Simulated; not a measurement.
A plane-wave DFT run (scalar-relativistic PAW potentials unless the input names others): input and command.

```yaml
crystal:
  lattice:
    - [3.16895568, 0.0, 0.0]
    - [0.0, 3.16895568, 0.0]
    - [0.0, 0.0, 6.21547]
  atoms:
    - { symbol: In, position: [0.0, 0.0, 0.0] }
    - { symbol: Sb, position: [0.0, 0.0, 0.5] }
basis:
  ecutwfc: 420
kpoints:
  mp_grid: { grid: [16, 16, 8] }
hamiltonian:
  xc: pbe
scf:
  occupations: { method: gaussian, width: 0.15 }
  max_iter: 50
output:
  forces: true
  eigenvalues: true
  stress: true
total_charge: 6
```

```bash
dft run input.yaml --threads 1 --pin off --max-ram 2560MiB --backend cpu --events-out ev --progress --plain --runs-dir out
```

Abridged log:
```
Basis set: ecut = 420 eV, 1229 PW (Γ), exchange–correlation on 48×48×90 points (8 copies of the dense FFT grid, shifted against one another)
Bands: 15, of which v1, the nominal top of the filled ones, is band 11 counted from 1 (10 counted from 0)
Symmetry: 16 space group operations
k-points: 225 of 2048
SCF iter   1: F=—  HF=-12184.426094 eV  |F-HF|=—  |Δ(HF+E_count)|=         —  Δρ=4.38e-1  dr2=1.02e2  ethr=1.77e-3  ⟨swp⟩=6.2  Hψ=22647  notcnv=0
SCF iter   2: F=—  HF=-12126.544033 eV  |F-HF|=—  |Δ(HF+E_count)|=    5.79e1  Δρ=1.24e-1  dr2=9.73e0  ethr=1.77e-3  ⟨swp⟩=5.0  Hψ=13488  notcnv=0
SCF iter   3: F=—  HF=-12121.227049 eV  |F-HF|=—  |Δ(HF+E_count)|=    5.32e0  Δρ=1.79e-2  dr2=9.52e-2  ethr=1.77e-3  ⟨swp⟩=4.9  Hψ=11929  notcnv=0  defer=3
SCF iter   4: F=—  HF=-12121.123964 eV  |F-HF|=—  |Δ(HF+E_count)|=   1.03e-1  Δρ=9.35e-3  dr2=4.45e-2  ethr=4.33e-4  ⟨swp⟩=2.3  Hψ=7498  notcnv=0
SCF iter   5: F=—  HF=-12121.100078 eV  |F-HF|=—  |Δ(HF+E_count)|=   2.39e-2  Δρ=6.86e-4  dr2=2.78e-4  ethr=2.02e-4  ⟨swp⟩=2.1  Hψ=7259  notcnv=0
SCF iter   6: F=—  HF=-12121.099948 eV  |F-HF|=—  |Δ(HF+E_count)|=   1.30e-4  Δρ=8.78e-5  dr2=3.42e-6  ethr=1.26e-6  ⟨swp⟩=2.1  Hψ=6215  notcnv=0
SCF iter   7: F=—  HF=-12121.099943 eV  |F-HF|=—  |Δ(HF+E_count)|=   5.08e-6  Δρ=1.02e-5  dr2=1.91e-8  ethr=4.55e-10  ⟨swp⟩=7.1  Hψ=24338  notcnv=0
SCF iter   8: F=-12121.099943 eV  HF=-12121.099943 eV  |F-HF|=9.50e-10  |Δ(HF+E_count)|=   1.95e-8  Δρ=4.24e-6  dr2=5.42e-9  ethr=8.69e-11  ⟨swp⟩=2.3  Hψ=11070  notcnv=0
SCF 1 converged in 8 iterations: F = -12121.099943 eV  dr2 = 5.42e-9
SCF converged after 8 iterations
Free energy (F): -12121.099943 eV
Harris-Foulkes:  -12121.099943 eV  (|F-HF|=9.50e-10)
Internal energy: -12121.099943 eV  (E = F + TS)
E sigma→0 (E₀):  -12121.099943 eV
Fermi energy:    2.519633 eV
--- Forces (eV/Å), atoms counted from 1 ---
  atom   1  In     0.00000000     0.00000000     0.00000000
  atom   2  Sb     0.00000000     0.00000000     0.00000000
--- Stress (GPa, compression-positive) ---
       31.027255       0.000000       0.000000
        0.000000      31.027255       0.000000
        0.000000       0.000000      33.586481
  P = ⅓ Tr σ = 31.8803 GPa (318.803 kbar)
```

Question: What should be changed?

Answer: The fault is a net charge on a solid that should be neutral, 6 electrons a cell too few, offset by a uniform background, so that energy and pressure hang on that convention (total_charge: not typed → 6, the first being the value of the sound run). Setting it back cures it. The run converged all the same, with a total energy on another zero, pressure 31.88 GPa (with the neutralising background of the charged cell), largest force 0.000 eV/Å, gap on the mesh 1.01 eV, so convergence alone doesn't show that an input is right. A reference run from the same start on usual settings converged with pressure -1.80 GPa, largest force 0.000 eV/Å, no gap on the mesh.

It took 37 s on 1 thread of AMD EPYC (Zen 3) (shared host), peak memory 0.49 GiB.